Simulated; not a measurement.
## ZnPt under changes of volume

One of the cells (14.395 Å³/atom); the others are scaled copies at fixed shape and fractional positions:

```xyz
2
Lattice="2.8640 0.0000 0.0000 0.0000 2.8640 0.0000 0.0000 0.0000 3.5100" Properties=species:S:1:pos:R:3 pbc="T T T"
Pt    0.0000    0.0000    0.0000
Zn    1.4320    1.4320    1.7550
```

```yaml
Program: an electronic-structure code
Functional: PBE
Potentials_or_basis: all-electron LAPW, scalar-relativistic
Cutoff: 298 eV (chosen from the basis error)
Basis_error_allowed: 0.0005 eV/atom
k_mesh: 9 × 9 × 8
Occupations: fermi-dirac, width 0.05 eV
Spin: no spin polarisation
```

```tsv
volume (Å³/atom)	energy over the lowest point (meV/atom)	pressure (GPa)
13.532	?	?
13.820	25.34	11.1
14.107	9.53	6.6
14.395	1.38	2.6
14.683	0.00	-1.0
14.971	4.61	-4.1
15.259	14.52	-6.9
```

Problem. What does the run at 13.532 Å³/atom give?

Solution. Energy over the lowest point 49.81 meV/atom; pressure 16.2 GPa.

Worked out: A Birch-Murnaghan fit of order 3 (a polynomial in V^(-2/3)) to the other rows has its minimum at 14.60 Å³/atom with B0 = V·E''(V) = 175 GPa and B' = 5.4 at fixed shape and positions, which overstates the stiffness. It gives 49.90 meV/atom at 13.532 Å³/atom, against the run's 49.81, and -dE/dV = 16.3 GPa, against 16.2.

Energies are extrapolated to zero smearing.

Run times: 7 timed runs behind this (PBE single point; inputs of 2 atoms) took 13 to 21 s of wall time each (median 16 s), on one thread of Intel Xeon 6975P-C (Granite Rapids). Launch command: `dft run input.yaml --threads 1 --pin off --max-ram 3072MiB --backend cpu --events-out ev --progress --plain --runs-dir out`. The hosts were shared, so the times are rough. The program was a development build.
